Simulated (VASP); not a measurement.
Input of a VASP 6.6.1 run:

INCAR

```
  ALGO = Fast
  EDIFF = 1E-7
  ENCUT = 520
  GGA = PS
  ISIF = 2
  ISMEAR = 0
  LASPH = True
  LCHARG = False
  LREAL = False
  LWAVE = False
  NBANDS = 18
  NELM = 100
  PREC = Accurate
  SIGMA = 0.1
```

The input KPOINTS:

```
k-points
0
Gamma
  14 14 12
```

POSCAR

```
HgPt
1.0
    2.9622194561      0.0000000000      0.0000000000
    0.0000000000      2.9622194561      0.0000000000
    0.0000000000      0.0000000000      3.9492380749
Hg Pt
1 1
Direct
    0.0000000000      0.0000000000      0.0000000000
    0.5000000000      0.5000000000      0.5000000000
```

Potentials or basis: VASP PAW PBE potentials, release 64 (Hg, Pt).

The run is started by

```console
$ cat potpaw_PBE.64/Hg/POTCAR potpaw_PBE.64/Pt/POTCAR > POTCAR
$ mpirun -np 1 vasp_std > vasp.out
```

Q: What does it give for the pressure?

A: -0.6 GPa.

Q: What does it give for the band gap on the k mesh?

A: None (metal or under the smearing width).

Stress tensor (GPa, compression positive):
```
-0.22  0.00  0.00
 0.00 -0.22  0.00
 0.00  0.00 -1.42
```

Caveat: the PAW data sets were made with another functional, which shifts forces and pressure a little. The run has no spin-orbit coupling, so splittings on Hg, Pt are missing.

Run time: the PBEsol single point behind this (2 atoms in its input) took 67 s (wall time) on one MPI rank of Intel Xeon 6975P-C (Granite Rapids). The host was shared with other jobs, which can slow a run.
